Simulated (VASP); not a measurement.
# InPd (R-3m) in VASP: single point with r2SCAN

Aim: the single point of InPd with r2SCAN.

Program: VASP 6.6.1. These are calculated values, not measurements. Logs are shortened: lines on timing, memory, paths and dates and some standing lists are left out, and cuts for length are marked.

### Step 1. Starting point

Symmetry: R-3m, No. 166, trigonal system. Conventional cell: a = 5.187 Å, b = 5.187 Å, c = 4.510 Å, α = 90.00°, β = 90.00°, γ = 120.00°. Around In (site symmetry -3m) lie 2 Pd at 2.26 Å. Around Pd (site symmetry -3m) lie 2 In at 2.26 Å.

The cell comes from a database or a generator and needn't be the stable form of this composition.

### Step 2. Single point, r2SCAN

File POSCAR:

```
InPd
1.0
    3.3130393037     -0.3545318812     -0.3545318812
   -0.3545318812      3.3130393037     -0.3545318812
   -0.3545318812     -0.3545318812      3.3130393037
In Pd
1 1
Direct
    0.0000000000      0.0000000000      0.0000000000
    0.5000000000      0.5000000000      0.5000000000
```

File INCAR.step1:

```
ALGO = Normal ; EDIFF = 1E-4
ENCUT = 520 ; GGA = PE
ISMEAR = 0 ; LASPH = T
LCHARG = F ; LREAL = F
LWAVE = T ; NBANDS = 18
NELM = 100 ; PREC = Accurate
SIGMA = 0.15
```

File INCAR.step2:

```
ALGO = Normal ; EDIFF = 1E-7
ENCUT = 520 ; ISIF = 2
ISMEAR = 0 ; ISTART = 1
LASPH = T ; LCHARG = F
LMIXTAU = T ; LREAL = F
LWAVE = F ; METAGGA = R2SCAN
NBANDS = 18 ; NELM = 100
PREC = Accurate ; SIGMA = 0.15
```

File KPOINTS:

```
k-points
0
Gamma
  16 16 16
```

Potentials or basis: VASP PAW PBE potentials, release 64 (In_d, Pd).

Command:

```
cat potpaw_PBE.64/In_d/POTCAR potpaw_PBE.64/Pd/POTCAR > POTCAR
cp INCAR.step1 INCAR
mpirun -np 1 vasp_std > vasp.out
cp INCAR.step2 INCAR
mpirun -np 1 vasp_std > vasp.out
```

OUTCAR:

```text
EDIFF = 1E-7
   ENCUT = 520
   ISIF = 2
   ISMEAR = 0
   ISTART = 1
   LASPH = T
   LREAL = F
   METAGGA = R2SCAN
   NELM = 100
   PREC = Accurate

 ion  position               nearest neighbor table
   1  0.000  0.000  0.000-   2 2.26   2 2.26   2 3.09   2 3.09   2 3.09   2 3.09   2 3.09   2 3.09

   2  0.500  0.500  0.500-   1 2.26   1 2.26   1 3.09   1 3.09   1 3.09   1 3.09   1 3.09   1 3.09

  LATTYP: Found a trigonal (rhomboedric) cell.
 ALAT       =     3.3507633664
 COS(alpha) =    -0.1980352222

  Lattice vectors:

 A1 = (   3.3130393037,  -0.3545318812,  -0.3545318812)
 A2 = (  -0.3545318812,   3.3130393037,  -0.3545318812)
 A3 = (  -0.3545318812,  -0.3545318812,   3.3130393037)

Analysis of symmetry for initial positions (statically):
=====================================================================
 Subroutine PRICEL returns:
 Original cell was already a primitive cell.

 Routine SETGRP: Setting up the symmetry group for a
 trigonal (rhombohedral) supercell.

 Subroutine GETGRP returns: Found 12 space group operations
 (whereof 12 operations were pure point group operations)
 out of a pool of 12 trial point group operations.

The static configuration has the point symmetry D_3d.

Analysis of symmetry for dynamics (positions and initial velocities):
=====================================================================
 Subroutine PRICEL returns:
 Original cell was already a primitive cell.

 Routine SETGRP: Setting up the symmetry group for a
 trigonal (rhombohedral) supercell.

 Subroutine GETGRP returns: Found 12 space group operations
 (whereof 12 operations were pure point group operations)
 out of a pool of 12 trial point group operations.

The dynamic configuration has the point symmetry D_3d.

 Subroutine INISYM returns: Found 12 space group operations
 (whereof 12 operations are pure point group operations),
 and found     1 'primitive' translations

----------------------------------------------------------------------------------------

                                     Primitive cell

  volume of cell :      35.0263

  direct lattice vectors                    reciprocal lattice vectors
     3.313039304 -0.354531881 -0.354531881     0.309782736  0.037122725  0.037122725
    -0.354531881  3.313039304 -0.354531881     0.037122725  0.309782736  0.037122725
    -0.354531881 -0.354531881  3.313039304     0.037122725  0.037122725  0.309782736

  length of vectors
     3.350763366  3.350763366  3.350763366     0.314199836  0.314199836  0.314199836

  position of ions in fractional coordinates (direct lattice)
     0.000000000  0.000000000  0.000000000
     0.500000000  0.500000000  0.500000000

  ion indices of the primitive-cell ions
   primitive index   ion index
                 1           1
                 2           2

----------------------------------------------------------------------------------------

 KPOINTS: k-points

Automatic generation of k-mesh.
 Grid dimensions read from file:
 generate k-points for:   16   16   16

 Generating k-lattice:

  Cartesian coordinates                     Fractional coordinates (reciprocal lattice)
     0.019361421  0.002320170  0.002320170     0.062500000  0.000000000  0.000000000
     0.002320170  0.019361421  0.002320170     0.000000000  0.062500000  0.000000000
     0.002320170  0.002320170  0.019361421     0.000000000  0.000000000  0.062500000

  Length of vectors
     0.019637490  0.019637490  0.019637490

  Shift w.r.t. Gamma in fractional coordinates (k-lattice)
     0.000000000  0.000000000  0.000000000

 Subroutine IBZKPT returns following result:
 ===========================================

 Found    417 irreducible k-points:

 Following reciprocal coordinates:
            Coordinates               Weight
  0.000000  0.000000  0.000000      1.000000
  0.062500 -0.000000  0.000000      6.000000
  0.125000 -0.000000  0.000000      6.000000
  0.187500 -0.000000  0.000000      6.000000
  0.250000 -0.000000  0.000000      6.000000
  0.312500  0.000000  0.000000      6.000000
[... 16 lines left out ...]
 -0.125000  0.062500  0.000000     12.000000
 -0.062500  0.062500  0.000000      6.000000
 [... further k-points ...]
   k-points           NKPTS =    417   k-points in BZ     NKDIM =    417   number of bands    NBANDS=     18
   number of dos      NEDOS =    301   number of ions     NIONS =      2
   total plane-waves  NPLWV =  21952
   dimension x,y,z NGX =    28 NGY =   28 NGZ =   28
   dimension x,y,z NGXF=    56 NGYF=   56 NGZF=   56
   ions per type =               1   1
   NGX,Y,Z   is equivalent  to a cutoff of  13.89, 13.89, 13.89 a.u.
   NGXF,Y,Z  is equivalent  to a cutoff of  27.78, 27.78, 27.78 a.u.
 SYSTEM =  unknown system
   PREC   = accura    normal or accurate (medium, high low for compatibility)
   ISTART =      1    job   : 0-new  1-cont  2-samecut
   ICHARG =      0    charge: 1-file 2-atom 10-const
   ISPIN  =      1    spin polarized calculation?
   LNONCOLLINEAR =      F non collinear calculations
   LSORBIT =      F    spin-orbit coupling
   LASPH  =      T    aspherical Exc in radial PAW
   ENCUT  =  520.0 eV  38.22 Ry    6.18 a.u.   6.23  6.23  6.23*2*pi/ulx,y,z
   NELM   =    100;   NELMIN=  2; NELMDL=  0     # of ELM steps
   EDIFF  = 0.1E-06   stopping-criterion for ELM
   LREAL  =      F    real-space projection
   EDIFFG = 0.1E-05   stopping-criterion for IOM
   NSW    =      0    number of steps for IOM
   IBRION =     -1    ionic relax: 0-MD 1-quasi-New 2-CG
   NFREE  =      0    steps in history (QN), initial steepest desc. (CG)
   ISIF   =      2    stress and relaxation
   ISYM   =      2    0-nonsym 1-usesym 2-fastsym
   POTIM  = 0.5000    time-step for ionic-motion
   TEBEG  =    0.0;   TEEND  =   0.0 temperature during run
   PSTRESS=    0.0 pullay stress
   NELECT =      23.0000    total number of electrons
   NUPDOWN=      -1.0000    fix difference up-down
   EMIN   =  10.00;   EMAX   =-10.00  energy-range for DOS
   EFERMI =   0.00;   METHOD = LEGACY
   ISMEAR =     0;   SIGMA  =   0.15  broadening in eV -4-tet -1-fermi 0-gaus
   EFERMI_NEDOS =   21; number of points for ismear=-14 and -15
   IALGO  =     38    algorithm
   IMIX   =      4    mixing-type and parameters
     AMIX     =   0.40;   BMIX     =  1.00
     AMIX_MAG =   1.60;   BMIX_MAG =  1.00
  volume/ion in A,a.u.               =      17.51       118.18
  Fermi-wavevector in a.u.,A,eV,Ry     =   1.422938  2.688964 27.548447  2.024754
  Thomas-Fermi vector in A             =   2.543589
   LORBIT       =      0    0 simple, 1 ext, 2 COOP (PROOUT), +10 PAW based schemes
   METAGGA = R2SCAN    functional components
   LHFCALC =     F    Hartree Fock is set to
   AEXX    =    0.0000 exact exchange contribution
   IVDW    =     0    specifies the selected vdW correction
   LEPSILON=     F    determine dielectric tensor
   LRPA    =     F    only Hartree local field effects (RPA)
 non-spin polarized calculation
 Gauss-broadening in eV      SIGMA  =   0.15
  energy-cutoff  :      520.00
  volume of cell :       35.03
 maximum number of plane-waves:       977
 NGX is ok and might be reduce to    28
   NGX = 13   NGY = 13   NGZ = 13

 number of electron      23.0000000 magnetization

 Free energy of the ion-electron system (eV)
  ---------------------------------------------------
  ext. energy  EPLUGINS =         0.00000000
  ---------------------------------------------------
  free energy    TOTEN  =       -44.40376816 eV

  energy without entropy =      -44.39679318  energy(sigma->0) =      -44.40028067

 E-fermi :  10.5678     XC(G=0): -13.0763

 val. band max:       10.5615927060   @ k =   0.3125   0.2500   0.1875
 cond. band min:      10.5769866381   @ k =  -0.3750   0.4375   0.2500
 fundamental gap:      0.0153939321
 Fermi energy:        10.5678428617

 k-point     1 :       0.0000    0.0000    0.0000
  band No.  band energies     occupation
      1      -5.5551      2.00000
      2      -5.2284      2.00000
      3      -5.2284      2.00000
      4      -4.7298      2.00000
      5      -4.7298      2.00000
      6       0.0743      2.00000
[... 10 lines left out ...]
     17      22.4563      0.00000
     18      23.5778      0.00000

 k-point     2 :       0.0625   -0.0000    0.0000
  band No.  band energies     occupation
      1      -5.5380      2.00000
      2      -5.2230      2.00000
      3      -5.2164      2.00000
      4      -4.7328      2.00000
      5      -4.7288      2.00000
      6       0.1421      2.00000
[... 10 lines left out ...]
     17      22.9003      0.00000
     18      23.5905      0.00000

 k-point     3 :       0.1250   -0.0000    0.0000
  band No.  band energies     occupation
      1      -5.4889      2.00000
      2      -5.2075      2.00000
      3      -5.1819      2.00000
      4      -4.7413      2.00000
      5      -4.7256      2.00000
      6       0.3456      2.00000
[... 10 lines left out ...]
     17      23.2755      0.00000
     18      23.6178      0.00000

 k-point     4 :       0.1875   -0.0000    0.0000
  band No.  band energies     occupation
      1      -5.4155      2.00000
      2      -5.1844      2.00000
      3      -5.1300      2.00000
      4      -4.7536      2.00000
      5      -4.7201      2.00000
      6       0.6844      2.00000
[... 375 lines left out ...]
      4      -4.7620      2.00000
      5      -4.7235      2.00000
      6       0.6408      2.00000
[... 10 lines left out ...]
     17      22.3381      0.00000
     18      23.4154      0.00000

 k-point    23 :      -0.1250    0.0625    0.0000
  band No.  band energies     occupation
      1      -5.5438      2.00000
      2      -5.2126      2.00000
      3      -5.1843      2.00000
      4      -4.7475      2.00000
      5      -4.7286      2.00000
      6       0.3406      2.00000
[... 10 lines left out ...]
     17      22.6003      0.00000
     18      23.4347      0.00000

 k-point    24 :      -0.0625    0.0625    0.0000
  band No.  band energies     occupation
      1      -5.5581      2.00000
      2      -5.2226      2.00000
      3      -5.2121      2.00000
      4      -4.7371      2.00000
      5      -4.7302      2.00000
      6       0.1739      2.00000
[... 10 lines left out ...]
     17      22.7327      0.00000
     18      23.1884      0.00000

 [... further k-points ...]

------------------------ aborting loop because EDIFF is reached ----------------------------------------

  FORCE on cell =-STRESS in cart. coord.  units (eV):
  Direction    XX          YY          ZZ          XY          YZ          ZX
  --------------------------------------------------------------------------------------
  -------------------------------------------------------------------------------------
  Total        7.6852296      7.6852296      7.6852296      9.0896133      9.0896133      9.0896133
  in kB      351.5389275    351.5389275    351.5389275    415.7784574    415.7784574    415.7784574
  external PRESSURE =     351.5389275 kB  Pullay stress =       0.0000000 kB

 VOLUME and BASIS-vectors are now :
 -----------------------------------------------------------------------------
  energy-cutoff  :      520.00
  volume of cell :       35.03
      direct lattice vectors                 reciprocal lattice vectors
     3.313039304 -0.354531881 -0.354531881     0.309782736  0.037122725  0.037122725
    -0.354531881  3.313039304 -0.354531881     0.037122725  0.309782736  0.037122725
    -0.354531881 -0.354531881  3.313039304     0.037122725  0.037122725  0.309782736

 POSITION                                       TOTAL-FORCE (eV/Angst)
 -----------------------------------------------------------------------------------
      0.00000      0.00000      0.00000         0.000000     -0.000000      0.000000
      1.30199      1.30199      1.30199        -0.000000      0.000000     -0.000000
 -----------------------------------------------------------------------------------
    total drift:                               -0.000000      0.000000      0.000000

  FREE ENERGIE OF THE ION-ELECTRON SYSTEM (eV)
  ---------------------------------------------------
  free  energy   TOTEN  =       -44.4037681577 eV

  energy  without entropy=      -44.3967931801  energy(sigma->0) =      -44.40028067
```

It took 6.6 min on 1 thread of Intel Xeon 6975P-C (Granite Rapids), shared host; peak memory 0.39 GiB.

What came out:

| Property | Result |
| --- | --- |
| Free energy | -44.4038 eV |
| Pressure | 35.2 GPa |
| Band gap on the k mesh | none (metal or under the smearing width) |

Caveat: the pressure on the cell as given is tens of GPa; the PAW data sets were made with another functional, which shifts forces and pressure a little.
